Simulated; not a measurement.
Level of theory: DFT PBE, scalar-relativistic, plane waves, PAW. All cells share a 420 eV cutoff and Γ-centred k meshes spaced at most about 0.3 Å⁻¹ (about 0.25 or finer for metals, 2π included). No spin polarisation in the final relaxations.

All energies are static (0 K, no zero-point motion). Lower structures may exist.

Problem. Which of these relaxed structures of ZrS3 is the lowest in energy?
A.

```
CELL_PARAMETERS angstrom
2.98368 -2.31625 0.00000
2.98368 2.31625 0.00000
-0.88090 0.00000 7.31984
ATOMIC_POSITIONS crystal
Zr 0.68310 0.68310 0.92879
S 0.15440 0.64037 0.67994
S 0.64037 0.15440 0.67994
S 0.11662 0.11662 0.08655
```

B.

```
CELL_PARAMETERS angstrom
5.19397 0.00000 0.00000
0.00000 3.64971 0.00000
-1.06551 0.00000 9.79169
ATOMIC_POSITIONS crystal
Zr 0.27911 0.75000 0.64137
Zr 0.72089 0.25000 0.35863
S 0.88896 0.75000 0.19838
S 0.11104 0.25000 0.80162
S 0.23966 0.25000 0.45018
S 0.76034 0.75000 0.54982
S 0.51217 0.25000 0.80224
S 0.48783 0.75000 0.19776
```

C.

```
CELL_PARAMETERS angstrom
5.93591 0.00000 0.00000
-2.96796 5.14065 0.00000
0.00000 0.00000 3.54144
ATOMIC_POSITIONS crystal
Zr 0.00000 0.00000 0.50000
S 0.82210 0.17790 0.00000
S 0.82210 0.64419 0.00000
S 0.35581 0.17790 0.00000
```

D.

```
CELL_PARAMETERS angstrom
3.68720 0.00000 0.00000
0.00000 3.68720 0.00000
0.00000 0.00000 6.85435
ATOMIC_POSITIONS crystal
Zr 0.00000 0.00000 0.00000
S 0.00000 0.00000 0.35717
S 0.50000 0.50000 0.00000
S 0.00000 0.00000 0.64283
```

Solution. B. It has space group P2_1/m (No. 11); the next, A, with space group Cm (No. 8), lies 0.31 eV/atom higher. Counting S atoms around Zr (those within 1.25 times the shortest such distance or 1.15 times the sum of covalent radii, 1.27 where that leaves under three), the lowest has Zr 8 and the next has Zr 7. The lowest holds S–S pairs (shortest 2.08 Å); the next holds S–S chains (shortest 2.25 Å).

Weakly bound directions are ill-defined at this level, which has no dispersion term (P2_1/m, Cm), and this can change margins and order among such cells. The P2_1/m cell at 23.2 Å³/atom was relaxed from a Materials Project cell. Cells relaxed within their symmetry can be saddle points. Some types were kept out of the candidates beforehand, so the set may lack a known form.

Timing: 4 of the runs behind this (PBE cell relaxation; inputs of 4 to 8 atoms) took 51 s to 12 min of wall time each, on one thread of Arm Neoverse V2. Launch command: `dft run input.yaml --threads 1 --pin off --max-ram 2560MiB --backend cpu --events-out ev --progress --plain --runs-dir out`. The hosts were shared with other jobs. The program was a development build.
